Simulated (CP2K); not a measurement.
Here is a CP2K 2026.2 calculation.

The input zro2_bands.inp:

```
&GLOBAL
  PROJECT zro2_bands
  RUN_TYPE ENERGY_FORCE
  PRINT_LEVEL LOW
&END GLOBAL
&FORCE_EVAL
  METHOD QS
  STRESS_TENSOR ANALYTICAL
  &DFT
    BASIS_SET_FILE_NAME BASIS_MOLOPT_UZH
    POTENTIAL_FILE_NAME POTENTIAL_UZH
    &MGRID
      CUTOFF 850
      REL_CUTOFF 60
      NGRIDS 5
    &END MGRID
    &QS
      METHOD GPW
      EPS_DEFAULT 1.0E-9
    &END QS
    &KPOINTS
      SCHEME MONKHORST-PACK 6 6 8
      GAMMA_CENTERED T
      SYMMETRY T
      SYMMETRY_BACKEND SPGLIB
    &END KPOINTS
    &SCF
      SCF_GUESS ATOMIC
      EPS_SCF 1.0E-6
      MAX_SCF 100
      ADDED_MOS 24
      CHOLESKY OFF
      EPS_EIGVAL 1.0E-7
      &DIAGONALIZATION ON
        ALGORITHM STANDARD
      &END DIAGONALIZATION
      &MIXING ON
        METHOD BROYDEN_MIXING
        ALPHA 0.4
        BETA 1.5
        NBUFFER 8
      &END MIXING
      &SMEAR ON
        METHOD FERMI_DIRAC
        ELECTRONIC_TEMPERATURE [K] 580.226
      &END SMEAR
    &END SCF
    &XC
      &XC_FUNCTIONAL
        &MGGA_X_R2SCAN
        &END MGGA_X_R2SCAN
        &MGGA_C_R2SCAN
        &END MGGA_C_R2SCAN
      &END XC_FUNCTIONAL
    &END XC
    &PRINT
      &KPOINTS ON
      &END KPOINTS
      &MULLIKEN ON
      &END MULLIKEN
      &MO ON
        ENERGIES T
        OCCUPATION_NUMBERS T
        &EACH
          QS_SCF 0
        &END EACH
        ADD_LAST NUMERIC
      &END MO
      &BAND_STRUCTURE
        FILE_NAME bands.bs
        ADDED_MOS 4
        &KPOINT_SET
          UNITS B_VECTOR
          NPOINTS 10
          SPECIAL_POINT GAMMA 0.00000000 0.00000000 0.00000000
          SPECIAL_POINT X 0.00000000 0.50000000 0.00000000
          SPECIAL_POINT M 0.50000000 0.50000000 0.00000000
          SPECIAL_POINT GAMMA 0.00000000 0.00000000 0.00000000
          SPECIAL_POINT Z 0.00000000 0.00000000 0.50000000
          SPECIAL_POINT R 0.00000000 0.50000000 0.50000000
          SPECIAL_POINT A 0.50000000 0.50000000 0.50000000
          SPECIAL_POINT Z 0.00000000 0.00000000 0.50000000
        &END KPOINT_SET
        &KPOINT_SET
          UNITS B_VECTOR
          NPOINTS 10
          SPECIAL_POINT X 0.00000000 0.50000000 0.00000000
          SPECIAL_POINT R 0.00000000 0.50000000 0.50000000
        &END KPOINT_SET
        &KPOINT_SET
          UNITS B_VECTOR
          NPOINTS 10
          SPECIAL_POINT M 0.50000000 0.50000000 0.00000000
          SPECIAL_POINT A 0.50000000 0.50000000 0.50000000
        &END KPOINT_SET
      &END BAND_STRUCTURE
    &END PRINT
  &END DFT
  &SUBSYS
    &CELL
      A 4.8677074977 0.0000000000 0.0000000000
      B 0.0000000000 4.8677074977 0.0000000000
      C 0.0000000000 0.0000000000 3.2587998175
      PERIODIC XYZ
    &END CELL
    &COORD
      SCALED
      Zr  0.5000000000 0.5000000000 0.5000000000
      Zr  0.0000000000 0.0000000000 0.0000000000
      O   0.3055973300 0.6944026700 0.0000000000
      O   0.8055973300 0.8055973300 0.5000000000
      O   0.1944026700 0.1944026700 0.5000000000
      O   0.6944026700 0.3055973300 0.0000000000
    &END COORD
    &KIND Zr
      BASIS_SET DZVP-MOLOPT-PBE-GTH-q12
      POTENTIAL GTH-PBE-q12
    &END KIND
    &KIND O
      BASIS_SET DZVP-MOLOPT-PBE-GTH-q6
      POTENTIAL GTH-PBE-q6
    &END KIND
    &PRINT
      &ATOMIC_COORDINATES ON
      &END ATOMIC_COORDINATES
      &CELL ON
      &END CELL
    &END PRINT
  &END SUBSYS
  &PRINT
    &FORCES ON
    &END FORCES
    &STRESS_TENSOR ON
    &END STRESS_TENSOR
  &END PRINT
&END FORCE_EVAL
```

Potentials or basis: POTENTIAL_UZH Zr GTH-PBE-q12, O GTH-PBE-q6; DZVP-MOLOPT-PBE-GTH basis.

Run with:

```sh
$ OMP_NUM_THREADS=1 cp2k.psmp -i zro2_bands.inp -o zro2_bands.out
```

(1) Predict the largest force.

(2) Estimate the band gap along the path.

(3) Estimate the pressure.

Answers

(1) 0.061 eV/Å.

(2) 4.07 eV, direct.

(3) 2.5 GPa.

Caveat: the potentials were made for another functional, which shifts forces and pressure; the basis of atomic orbitals isn't converged, which shifts pressures, moduli and gaps.

Run time: the r2SCAN band structure behind this (6 atoms in its input) took 3.4 min of wall time on one thread of Arm Neoverse V1. The host was shared, so the time is rough.
